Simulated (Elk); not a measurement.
A run of Elk 11.2.3 (patched build) is set up as follows.

Contents of elk.in:

```
tasks
  0
  33
  43
  53

xctype
  20

rgkmax
  8.0

gmaxvr
  14.0

lmaxapw
  9

lmaxo
  8

nrmtscf
  1.5

nempty
  8

epspot
  1e-06

epsengy
  1e-05

maxscl
  120

stype
  3

swidth
  0.001837466

tforce
  .true.

plot3d
  0 0 0
  1 0 0
  0 1 0
  0 0 1
  11 11 98

tshift
  .false.

sppath
  './'

avec
  5.48020275760 0.00000000000 0.00000000000
  -2.74010137870 4.74599480592 0.00000000000
  0.00000000000 0.00000000000 51.40055058982

atoms
  1
  'Au.in'
  6
  0.3333333333 0.6666666666 0.2757352941   0.000 0.000 0.000
  0.6666666667 0.3333333334 0.3654411765   0.000 0.000 0.000
  0.3333333333 0.6666666666 0.4551470588   0.000 0.000 0.000
  0.6666666667 0.3333333334 0.5448529412   0.000 0.000 0.000
  0.3333333333 0.6666666666 0.6345588235   0.000 0.000 0.000
  0.6666666667 0.3333333334 0.7242647059   0.000 0.000 0.000

ngridk
  8 8 1
```

File Au.in:

```
 'Au'                                       : spsymb
 'gold'                                     : spname
  -79.0000                                  : spzn
   359048.0562                              : spmass
  0.225018E-06    2.5700    44.0868    700    : rminsp, rmt, rmaxsp, nrmt
  22                                        : nstsp
   1   0   1   2.00000  T                   : nsp, lsp, ksp, occsp, spcore
   2   0   1   2.00000  T
   2   1   1   2.00000  T
   2   1   2   4.00000  T
   3   0   1   2.00000  T
   3   1   1   2.00000  T
   3   1   2   4.00000  T
   3   2   2   4.00000  T
   3   2   3   6.00000  T
   4   0   1   2.00000  T
   4   1   1   2.00000  T
   4   1   2   4.00000  T
   4   2   2   4.00000  T
   4   2   3   6.00000  T
   4   3   3   6.00000  F
   4   3   4   8.00000  F
   5   0   1   2.00000  T
   5   1   1   2.00000  F
   5   1   2   4.00000  F
   5   2   2   4.00000  F
   5   2   3   6.00000  F
   6   0   1   1.00000  F
   1                                        : apword
    0.1500   0  F                           : apwe0, apwdm, apwve
   0                                        : nlx
   7                                        : nlorb
   0   2                                    : lorbl, lorbord
    0.1500   0  F                           : lorbe0, lorbdm, lorbve
    0.1500   1  F
   1   2                                    : lorbl, lorbord
    0.1500   0  F                           : lorbe0, lorbdm, lorbve
    0.1500   1  F
   2   2                                    : lorbl, lorbord
    0.1500   0  F                           : lorbe0, lorbdm, lorbve
    0.1500   1  F
   3   2                                    : lorbl, lorbord
    0.1500   0  F                           : lorbe0, lorbdm, lorbve
    0.1500   1  F
   3   2                                    : lorbl, lorbord
    0.1500   0  F                           : lorbe0, lorbdm, lorbve
   -2.9275   0  T
   1   2                                    : lorbl, lorbord
    0.1500   0  F                           : lorbe0, lorbdm, lorbve
   -2.0422   0  T
   2   2                                    : lorbl, lorbord
    0.1500   0  F                           : lorbe0, lorbdm, lorbve
   -0.2406   0  T
```

Potentials or basis: APW+lo.

The run is started by

```sh
$ OMP_NUM_THREADS=8 elk
```

What does it give for the band gap on the k mesh?

None (metal or under the smearing width).

Predict the density of states at the Fermi level.

3.53 states/eV per cell.

Predict the largest force.

0.220 eV/Å.

What does it give for the work function?

5.35 eV.

Forces in eV/Å, atoms in the order of the input:
```
Au   0.000  0.000 -0.220
Au   0.000  0.000  0.203
Au   0.000  0.000 -0.040
Au   0.000  0.000  0.040
Au   0.000  0.000 -0.203
Au   0.000  0.000  0.220
```

Caveat: levels beside a vacuum are less certain in this program; with lmaxo under 10 this program's forces and energies of distorted or low-symmetry cells aren't converged; forces at this basis size can be off by some per cent; some core charge leaks from the spheres. The run has no spin-orbit coupling, so splittings on Au are missing.

Time and hardware: the PBE single point behind this (6 atoms in its input) took 77 s on 8 threads of Arm Neoverse V2. The host was shared with other jobs, which can slow a run.
